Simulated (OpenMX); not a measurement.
Crystal: Si.

```
CELL_PARAMETERS angstrom
0.00000 2.72185 2.72185
2.72185 0.00000 2.72185
2.72185 2.72185 0.00000
ATOMIC_POSITIONS crystal
Si 0.50000 0.50000 0.50000
Si 0.75000 0.75000 0.75000
```

Base run:

```yaml
Program: OpenMX 3.8.5
Functional: PBE
Potentials_or_basis: OpenMX 2013 PBE set, Si7.0-s2p2d1, grid cutoff 260 Ry
k_mesh: 9 × 9 × 9
Occupations: fermi-dirac, width 0.05 eV
Spin: no spin polarisation
```

Its results: band gap on the k mesh 0.69 eV, indirect (least direct gap 2.62 eV); pressure 1.7 GPa.

The run is repeated on the same cell with these changes: functional from PBE to LDA; potentials or basis from OpenMX 2013 PBE set, Si7.0-s2p2d1, grid cutoff 260 Ry to OpenMX 2013 LDA set, Si7.0-s2p2d1, grid cutoff 300 Ry. What comes out?

Band gap on the k mesh 0.61 eV, indirect (least direct gap 2.60 eV); pressure -2.0 GPa.

Caveats: the basis of atomic orbitals isn't converged, which shifts pressures, moduli and gaps; an odd mesh through Γ misses points on the zone boundary, where band edges often lie (some runs).

Not every run made on this cell is shown here.

Wall times with 2 atoms in the input: PBE single point, 27 s on one thread of Arm Neoverse V2; LDA band structure, 34 s on one thread of Arm Neoverse V1. Launch command: `openmx Si.dat -nt 1 > Si.std`. Each time covers all that its run computed. The hosts were shared, so the times are rough.
